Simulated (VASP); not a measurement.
# CsH (Pm-3m) in VASP: equation of state

Aim: energy against volume of CsH in PBE, for its equilibrium volume and stiffness.

Program: VASP 6.6.1. These are calculated values, not measurements. Logs are shortened: lines on timing, memory, paths and dates and some standing lists are left out, and cuts for length are marked.

### Step 1. The structure

The structure is cubic, space group Pm-3m (No. 221). The conventional cell has a = 3.818 Å, b = 3.818 Å, c = 3.818 Å, α = 90.00°, β = 90.00°, γ = 90.00°. Cs (site symmetry m-3m) is surrounded by 8 H at 3.31 Å. Around H (site symmetry m-3m) lie 8 Cs at 3.31 Å.

The cell comes from a database or a generator and needn't be the stable form of this composition.

### Step 2. Equation of state, PBE, 26.17 Å³/atom (volume scaled by 0.94)

File INCAR:

```
SYSTEM = CsH
PREC = Accurate
ENCUT = 520
EDIFF = 1E-7
ISMEAR = -1
SIGMA = 0.05
LREAL = .False.
LASPH = .True.
NELM = 100
ALGO = Normal
ISIF = 2
LWAVE = .False.
LCHARG = .False.
GGA = PE
NBANDS = 12
```

File KPOINTS:

```
Automatic mesh
0
Gamma
  7 7 7
  0 0 0
```

File POSCAR:

```
CsH
1.0
    3.7404599632      0.0000000000      0.0000000000
    0.0000000000      3.7404599632      0.0000000000
    0.0000000000      0.0000000000      3.7404599632
Cs H
1 1
Direct
    0.0000000000      0.0000000000      0.0000000000
    0.5000000000      0.5000000000      0.5000000000
```

Potentials or basis: VASP PAW PBE potentials, release 64 (Cs_sv, H).

Run with:

```
cat potpaw_PBE.64/Cs_sv/POTCAR potpaw_PBE.64/H/POTCAR > POTCAR
mpirun -np 1 vasp_std > vasp.out
```

OUTCAR:

```text
SYSTEM = CsH
   PREC = Accurate
   ENCUT = 520
   EDIFF = 1E-7
   ISMEAR = -1
   LREAL = .False.
   LASPH = .True.
   NELM = 100
   ISIF = 2
   GGA = PE

 ion  position               nearest neighbor table
   1  0.000  0.000  0.000-
   2  0.500  0.500  0.500-

  LATTYP: Found a simple cubic cell.
 ALAT       =     3.7404599632

  Lattice vectors:

 A1 = (   3.7404599632,   0.0000000000,   0.0000000000)
 A2 = (   0.0000000000,   3.7404599632,   0.0000000000)
 A3 = (   0.0000000000,   0.0000000000,   3.7404599632)

Analysis of symmetry for initial positions (statically):
=====================================================================
 Subroutine PRICEL returns:
 Original cell was already a primitive cell.

 Routine SETGRP: Setting up the symmetry group for a
 simple cubic supercell.

 Subroutine GETGRP returns: Found 48 space group operations
 (whereof 48 operations were pure point group operations)
 out of a pool of 48 trial point group operations.

The static configuration has the point symmetry O_h .

Analysis of symmetry for dynamics (positions and initial velocities):
=====================================================================
 Subroutine PRICEL returns:
 Original cell was already a primitive cell.

 Routine SETGRP: Setting up the symmetry group for a
 simple cubic supercell.

 Subroutine GETGRP returns: Found 48 space group operations
 (whereof 48 operations were pure point group operations)
 out of a pool of 48 trial point group operations.

The dynamic configuration has the point symmetry O_h .

 Subroutine INISYM returns: Found 48 space group operations
 (whereof 48 operations are pure point group operations),
 and found     1 'primitive' translations

----------------------------------------------------------------------------------------

                                     Primitive cell

  volume of cell :      52.3329

  direct lattice vectors                    reciprocal lattice vectors
     3.740459963  0.000000000  0.000000000     0.267346800  0.000000000  0.000000000
     0.000000000  3.740459963  0.000000000     0.000000000  0.267346800  0.000000000
     0.000000000  0.000000000  3.740459963     0.000000000  0.000000000  0.267346800

  length of vectors
     3.740459963  3.740459963  3.740459963     0.267346800  0.267346800  0.267346800

  position of ions in fractional coordinates (direct lattice)
     0.000000000  0.000000000  0.000000000
     0.500000000  0.500000000  0.500000000

  ion indices of the primitive-cell ions
   primitive index   ion index
                 1           1
                 2           2

----------------------------------------------------------------------------------------

 KPOINTS: Automatic mesh

Automatic generation of k-mesh.
 Grid dimensions read from file:
 generate k-points for:    7    7    7

 Generating k-lattice:

  Cartesian coordinates                     Fractional coordinates (reciprocal lattice)
     0.038192400  0.000000000  0.000000000     0.142857143  0.000000000  0.000000000
     0.000000000  0.038192400  0.000000000     0.000000000  0.142857143  0.000000000
     0.000000000  0.000000000  0.038192400     0.000000000  0.000000000  0.142857143

  Length of vectors
     0.038192400  0.038192400  0.038192400

  Shift w.r.t. Gamma in fractional coordinates (k-lattice)
     0.000000000  0.000000000  0.000000000

 Subroutine IBZKPT returns following result:
 ===========================================

 Found     20 irreducible k-points:

 Following reciprocal coordinates:
            Coordinates               Weight
  0.000000  0.000000  0.000000      1.000000
  0.142857  0.000000  0.000000      6.000000
  0.285714  0.000000  0.000000      6.000000
  0.428571  0.000000  0.000000      6.000000
  0.142857  0.142857  0.000000     12.000000
  0.285714  0.142857  0.000000     24.000000
[... 12 lines left out ...]
  0.428571  0.428571  0.285714     24.000000
  0.428571  0.428571  0.428571      8.000000
   k-points           NKPTS =     20   k-points in BZ     NKDIM =     20   number of bands    NBANDS=     12
   number of dos      NEDOS =    301   number of ions     NIONS =      2
   total plane-waves  NPLWV =  21952
   dimension x,y,z NGX =    28 NGY =   28 NGZ =   28
   dimension x,y,z NGXF=    56 NGYF=   56 NGZF=   56
   ions per type =               1   1
   NGX,Y,Z   is equivalent  to a cutoff of  12.44, 12.44, 12.44 a.u.
   NGXF,Y,Z  is equivalent  to a cutoff of  24.89, 24.89, 24.89 a.u.
 SYSTEM =  CsH
   PREC   = accura    normal or accurate (medium, high low for compatibility)
   ISTART =      0    job   : 0-new  1-cont  2-samecut
   ICHARG =      2    charge: 1-file 2-atom 10-const
   ISPIN  =      1    spin polarized calculation?
   LNONCOLLINEAR =      F non collinear calculations
   LSORBIT =      F    spin-orbit coupling
   LASPH  =      T    aspherical Exc in radial PAW
   ENCUT  =  520.0 eV  38.22 Ry    6.18 a.u.   6.95  6.95  6.95*2*pi/ulx,y,z
   NELM   =    100;   NELMIN=  2; NELMDL= -5     # of ELM steps
   EDIFF  = 0.1E-06   stopping-criterion for ELM
   LREAL  =      F    real-space projection
   EDIFFG = 0.1E-05   stopping-criterion for IOM
   NSW    =      0    number of steps for IOM
   IBRION =     -1    ionic relax: 0-MD 1-quasi-New 2-CG
   NFREE  =      0    steps in history (QN), initial steepest desc. (CG)
   ISIF   =      2    stress and relaxation
   ISYM   =      2    0-nonsym 1-usesym 2-fastsym
   POTIM  = 0.5000    time-step for ionic-motion
   TEBEG  =    0.0;   TEEND  =   0.0 temperature during run
   PSTRESS=    0.0 pullay stress
   NELECT =      10.0000    total number of electrons
   NUPDOWN=      -1.0000    fix difference up-down
   EMIN   =  10.00;   EMAX   =-10.00  energy-range for DOS
   EFERMI =   0.00;   METHOD = LEGACY
   ISMEAR =    -1;   SIGMA  =   0.05  broadening in eV -4-tet -1-fermi 0-gaus
   EFERMI_NEDOS =   21; number of points for ismear=-14 and -15
   IALGO  =     38    algorithm
   IMIX   =      4    mixing-type and parameters
     AMIX     =   0.40;   BMIX     =  1.00
     AMIX_MAG =   1.60;   BMIX_MAG =  1.00
  volume/ion in A,a.u.               =      26.17       176.58
  Fermi-wavevector in a.u.,A,eV,Ry     =   0.942938  1.781895 12.097377  0.889132
  Thomas-Fermi vector in A             =   2.070596
   LORBIT       =      0    0 simple, 1 ext, 2 COOP (PROOUT), +10 PAW based schemes
   GGA     = PE    functional components
   LHFCALC =     F    Hartree Fock is set to
   AEXX    =    0.0000 exact exchange contribution
   IVDW    =     0    specifies the selected vdW correction
   LEPSILON=     F    determine dielectric tensor
   LRPA    =     F    only Hartree local field effects (RPA)
 non-spin polarized calculation
  energy-cutoff  :      520.00
  volume of cell :       52.33
 maximum number of plane-waves:      1422
 NGX is ok and might be reduce to    28
   NGX = 13   NGY = 13   NGZ = 13

 number of electron      10.0000000 magnetization

 Free energy of the ion-electron system (eV)
  ---------------------------------------------------
  ext. energy  EPLUGINS =         0.00000000
  ---------------------------------------------------
  free energy    TOTEN  =        -4.42645175 eV

  energy without entropy =       -4.42645175  energy(sigma->0) =       -4.42645175

 E-fermi :   1.7732     XC(G=0):  -8.1949

 val. band max:        0.6486042500   @ k =   0.4286   0.4286   0.4286
 cond. band min:       3.8257789084   @ k =   0.4286   0.4286   0.4286
 fundamental gap:      3.1771746584
 Fermi energy:         1.7731911503

 k-point     1 :       0.0000    0.0000    0.0000
  band No.  band energies     occupation
      1     -20.8615      2.00000
      2      -6.8154      2.00000
      3      -6.8154      2.00000
      4      -6.8154      2.00000
      5      -1.0840      2.00000
      6       4.2853      0.00000
      7       4.2853      0.00000
      8       8.5864      0.00000
      9      10.7221      0.00000
     10      10.7221      0.00000
     11      10.7221      0.00000
     12      11.7413      0.00000

 k-point     2 :       0.1429    0.0000    0.0000
  band No.  band energies     occupation
      1     -20.8267      2.00000
      2      -7.2150      2.00000
      3      -6.7822      2.00000
      4      -6.7822      2.00000
      5      -0.7525      2.00000
      6       4.4131      0.00000
      7       4.7197      0.00000
      8       8.0539      0.00000
      9       9.3837      0.00000
     10       9.3837      0.00000
     11      10.8021      0.00000
     12      12.2691      0.00000

 k-point     3 :       0.2857    0.0000    0.0000
  band No.  band energies     occupation
      1     -20.7465      2.00000
      2      -7.9713      2.00000
      3      -6.7060      2.00000
      4      -6.7060      2.00000
      5      -0.0443      2.00000
      6       4.7103      0.00000
      7       4.7407      0.00000
      8       8.0191      0.00000
      9       8.0191      0.00000
     10       8.6680      0.00000
     11      10.9953      0.00000
     12      12.1112      0.00000
[... 226 lines left out ...]
 k-point    19 :       0.4286    0.4286    0.2857
  band No.  band energies     occupation
      1     -20.4022      2.00000
      2      -7.9924      2.00000
      3      -7.9772      2.00000
      4      -7.4380      2.00000
      5       0.2354      2.00000
      6       4.4112      0.00000
      7       4.6445      0.00000
      8       5.6234      0.00000
      9       8.6068      0.00000
     10      11.0879      0.00000
     11      11.3555      0.00000
     12      13.9350      0.00000

 k-point    20 :       0.4286    0.4286    0.4286
  band No.  band energies     occupation
      1     -20.3416      2.00000
      2      -7.9014      2.00000
      3      -7.8853      2.00000
      4      -7.8853      2.00000
      5       0.6486      2.00000
      6       3.8258      0.00000
      7       3.8258      0.00000
      8       4.3730      0.00000
      9      11.4538      0.00000
     10      11.4538      0.00000
     11      12.2169      0.00000
     12      14.9525      0.00000

------------------------ aborting loop because EDIFF is reached ----------------------------------------

  FORCE on cell =-STRESS in cart. coord.  units (eV):
  Direction    XX          YY          ZZ          XY          YZ          ZX
  --------------------------------------------------------------------------------------
  -------------------------------------------------------------------------------------
  Total        0.4465063      0.4465063      0.4465063      0.0000000      0.0000000     -0.0000000
  in kB       13.6698304     13.6698304     13.6698304      0.0000000      0.0000000     -0.0000000
  external PRESSURE =      13.6698304 kB  Pullay stress =       0.0000000 kB

 VOLUME and BASIS-vectors are now :
 -----------------------------------------------------------------------------
  energy-cutoff  :      520.00
  volume of cell :       52.33
      direct lattice vectors                 reciprocal lattice vectors
     3.740459963  0.000000000  0.000000000     0.267346800  0.000000000  0.000000000
     0.000000000  3.740459963  0.000000000     0.000000000  0.267346800  0.000000000
     0.000000000  0.000000000  3.740459963     0.000000000  0.000000000  0.267346800

 POSITION                                       TOTAL-FORCE (eV/Angst)
 -----------------------------------------------------------------------------------
      0.00000      0.00000      0.00000         0.000000      0.000000      0.000000
      1.87023      1.87023      1.87023         0.000000      0.000000      0.000000
 -----------------------------------------------------------------------------------
    total drift:                                0.000000      0.000000      0.000000

  FREE ENERGIE OF THE ION-ELECTRON SYSTEM (eV)
  ---------------------------------------------------
  free  energy   TOTEN  =        -4.4264517451 eV

  energy  without entropy=       -4.4264517451  energy(sigma->0) =       -4.42645175
```

It took 6 s on 1 thread of Intel Xeon 6975P-C (Granite Rapids), shared host; peak memory 0.15 GiB.

What came out:

* Free energy: -4.4265 eV
* Pressure: 1.4 GPa
* Band gap on the k mesh: 3.18 eV, direct

Caveat: spin-orbit coupling is left out, which moves the levels of the heavy elements; an odd mesh through Γ misses points on the zone boundary, where band edges often lie.

### Step 3. Equation of state, PBE, 26.72 Å³/atom (volume scaled by 0.96)

File INCAR:

```
PREC = Accurate
ENCUT = 520
EDIFF = 1E-7
ISMEAR = -1
SIGMA = 0.05
LREAL = False
LASPH = True
NELM = 100
ALGO = Normal
ISIF = 2
LWAVE = False
LCHARG = False
GGA = PE
NBANDS = 12
```

File KPOINTS:

```
regular mesh
0
Gamma
  7 7 7
```

File POSCAR:

```
CsH
1.0
    3.7668020984      0.0000000000      0.0000000000
    0.0000000000      3.7668020984      0.0000000000
    0.0000000000      0.0000000000      3.7668020984
Cs H
1 1
Direct
    0.0000000000      0.0000000000      0.0000000000
    0.5000000000      0.5000000000      0.5000000000
```

Potentials or basis: VASP PAW PBE potentials, release 64 (Cs_sv, H).

Run with:

```
cat potpaw_PBE.64/Cs_sv/POTCAR potpaw_PBE.64/H/POTCAR > POTCAR
mpirun -np 1 vasp_std > vasp.out
```

Run time: 5.7 s. Hardware: 1 thread of Intel Xeon 6975P-C (Granite Rapids), shared host; peak memory 0.15 GiB.

The run converged. Its results:

```
Free energy            : -4.4350 eV
Pressure               : 1.0 GPa
Band gap on the k mesh : 3.16 eV, indirect (least direct gap 3.18 eV)
```

Caveat: spin-orbit coupling is left out, which moves the levels of the heavy elements; an odd mesh through Γ misses points on the zone boundary, where band edges often lie.

### Step 4. Equation of state, PBE, 27.28 Å³/atom (volume scaled by 0.98)

File INCAR:

```
ALGO     = Normal         # electronic algorithm
EDIFF    = 1E-7           # SCF threshold, eV
ENCUT    = 520            # plane-wave cutoff, eV
GGA      = PE             # functional
ISIF     = 2              # what is computed and relaxed
ISMEAR   = -1             # smearing method
LASPH    = True           # aspherical terms in the spheres
LCHARG   = False          # write CHGCAR
LREAL    = False          # projectors in reciprocal space
LWAVE    = False          # write WAVECAR
NBANDS   = 12             # bands
NELM     = 60             # most SCF steps
PREC     = Accurate       # precision mode
SIGMA    = 0.05           # smearing width, eV
```

File KPOINTS:

```
k-points
0
Gamma
  7 7 7
```

File POSCAR:

```
CsH
1.0
    3.7927808649      0.0000000000      0.0000000000
    0.0000000000      3.7927808649      0.0000000000
    0.0000000000      0.0000000000      3.7927808649
Cs H
1 1
Direct
    0.0000000000      0.0000000000      0.0000000000
    0.5000000000      0.5000000000      0.5000000000
```

Run with:

```
cat potpaw_PBE.64/Cs_sv/POTCAR potpaw_PBE.64/H/POTCAR > POTCAR
mpirun -np 1 vasp_std > vasp.out
```

It took 5.6 s on 1 thread of Intel Xeon 6975P-C (Granite Rapids), shared host; peak memory 0.15 GiB.

The run converged. Its results:

| Item | Value |
| --- | --- |
| Free energy | -4.4411 eV |
| Pressure | 0.7 GPa |
| Band gap on the k mesh | 3.10 eV, indirect (least direct gap 3.17 eV) |

Caveat: spin-orbit coupling is left out, which moves the levels of the heavy elements; an odd mesh through Γ misses points on the zone boundary, where band edges often lie.

### Step 5. Equation of state, PBE, 28.39 Å³/atom (volume scaled by 1.02)

File INCAR:

```
SYSTEM = CsH
PREC = Accurate
ENCUT = 520
EDIFF = 1E-7
ISMEAR = -1
SIGMA = 0.05
LREAL = .False.
LASPH = .True.
NELM = 100
ALGO = Normal
ISIF = 2
LWAVE = .False.
LCHARG = .False.
GGA = PE
NBANDS = 12
```

File KPOINTS:

```
Automatic mesh
0
Gamma
  7 7 7
  0 0 0
```

File POSCAR:

```
CsH
1.0
    3.8436967507      0.0000000000      0.0000000000
    0.0000000000      3.8436967507      0.0000000000
    0.0000000000      0.0000000000      3.8436967507
Cs H
1 1
Direct
    0.0000000000      0.0000000000      0.0000000000
    0.5000000000      0.5000000000      0.5000000000
```

Run with:

```
cat potpaw_PBE.64/Cs_sv/POTCAR potpaw_PBE.64/H/POTCAR > POTCAR
mpirun -np 1 vasp_std > vasp.out
```

Wall time 7.2 s (1 thread of Intel Xeon 6975P-C (Granite Rapids), shared host); peak memory 0.16 GiB.

The run converged. Its results:

| Quantity | Value |
| --- | --- |
| Free energy | -4.4473 eV |
| Pressure | 0.1 GPa |
| Band gap on the k mesh | 3.00 eV, indirect (least direct gap 3.15 eV) |

Caveat: spin-orbit coupling is left out, which moves the levels of the heavy elements; an odd mesh through Γ misses points on the zone boundary, where band edges often lie.

### Step 6. Equation of state, PBE, 28.95 Å³/atom (volume scaled by 1.04)

INCAR is that of step 5.

File KPOINTS:

```
regular mesh
0
Gamma
  7 7 7
  0 0 0
```

File POSCAR:

```
CsH
1.0
    3.8686565199      0.0000000000      0.0000000000
    0.0000000000      3.8686565199      0.0000000000
    0.0000000000      0.0000000000      3.8686565199
Cs H
1 1
Direct
    0.0000000000      0.0000000000      0.0000000000
    0.5000000000      0.5000000000      0.5000000000
```

Potentials or basis: VASP PAW PBE potentials, release 64 (Cs_sv, H).

Run with:

```
cat potpaw_PBE.64/Cs_sv/POTCAR potpaw_PBE.64/H/POTCAR > POTCAR
mpirun -np 1 vasp_std > vasp.out
```

It took 7.7 s on 1 thread of Intel Xeon 6975P-C (Granite Rapids), shared host; peak memory 0.16 GiB.

Results (log left out):

```
Free energy            : -4.4477 eV
Pressure               : -0.1 GPa
Band gap on the k mesh : 2.94 eV, indirect (least direct gap 3.12 eV)
```

Caveat: spin-orbit coupling is left out, which moves the levels of the heavy elements; an odd mesh through Γ misses points on the zone boundary, where band edges often lie.

(Part 1 of 2 ends here.)
